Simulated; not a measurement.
**LaIr₃B₂**

Method: PBE, scalar-relativistic; no spin polarisation; PAW, 420 eV, Γ-centred 6×6×10 mesh, 0.05 eV Gaussian smearing. The datasets are the program's generated set soft_2.

```xyz
6
Lattice="5.5390 0.0000 0.0000 -2.7695 4.7969 0.0000 0.0000 0.0000 3.1802" Properties=species:S:1:pos:R:3 pbc="T T T"
La    0.0000    0.0000    0.0000
B     0.0000    3.1979    0.0000
B     2.7695    1.5990    0.0000
Ir    2.7695    0.0000    1.5901
Ir    1.3848    2.3985    1.5901
Ir   -1.3848    2.3985    1.5901
```

The chain of runs began from a cell as deposited in COD, expanded in volume.

Path: Γ–M–K–Γ–A–L–H–A | L–M | H–K, with Γ = (0.000, 0.000, 0.000), M = (0.500, 0.000, 0.000), K = (0.333, 0.333, 0.000), A = (0.000, 0.000, 0.500), L = (0.500, 0.000, 0.500), H = (0.333, 0.333, 0.500) in reciprocal vectors of the calculation's cell.

Is it a metal or an insulator, and if it has a gap, where are the band edges on this path?

A metal: bands cross the Fermi level.

Levels between -6 and 6 eV from the Fermi level at the path's named points:
```tsv
point	below E_F (eV)	above E_F (eV)
Γ	-5.83 -4.87 -4.49 -4.49 -2.90 -2.90 -1.71 -1.71 -0.92 -0.92 -0.64 -0.48 -0.48	0.52 0.87 1.25 2.16 2.16 2.59 2.59 2.84 3.01 3.01 3.05 3.23
M	-5.32 -5.08 -4.96 -4.87 -4.21 -4.09 -3.53 -2.83 -2.75 -2.25 -2.08 -1.96 -1.93 -1.29 -0.81	0.24 1.60 2.04 2.29 2.45 2.66 2.95 2.98 3.05 3.24 3.29 3.34 3.65 4.30 5.92
K	-4.84 -4.77 -4.77 -4.76 -4.76 -3.79 -3.79 -2.99 -2.74 -2.74 -2.08 -1.62 -1.62 -1.52 -1.00	0.32 1.67 1.67 2.52 2.55 2.55 2.82 3.15 3.15 3.24 3.24 3.33 3.59 4.90 4.90 5.88
A	-5.15 -5.15 -4.92 -4.92 -3.45 -2.68 -2.50 -2.50 -1.96 -1.96 -1.80 -1.31 -1.31 -1.18 -1.18 -0.75	0.11 0.11 1.30 2.70 3.00 3.00 3.07 3.21 3.21 3.30 5.34 5.80 5.80
L	-5.81 -5.33 -4.95 -4.90 -3.81 -3.69 -3.53 -3.13 -2.94 -2.29 -2.25 -1.28 -1.14 -0.57 -0.31 -0.21	0.08 1.93 1.96 2.71 2.95 2.96 3.21 3.25 3.33 3.98 4.88 5.04 5.32
H	-5.24 -4.42 -4.42 -4.26 -3.98 -3.98 -3.98 -1.88 -1.88 -1.55 -1.55 -1.42 -0.42 -0.42 -0.29 -0.11	1.22 2.52 2.52 2.93 2.94 3.25 3.25 3.28 4.34 4.34 4.98 4.98
```

No spin–orbit coupling, a notable omission for heavy elements.

The PBE single point behind this (6 atoms in its input) took 26 s (wall time) on 4 threads of Arm Neoverse V1, with a peak memory of 0.67 GiB. Launch command: `dft run input.yaml --threads 4 --pin off --max-ram 8192MiB --backend cpu --events-out ev --progress --plain --runs-dir out`. The host was shared with other jobs. The program was a development build.
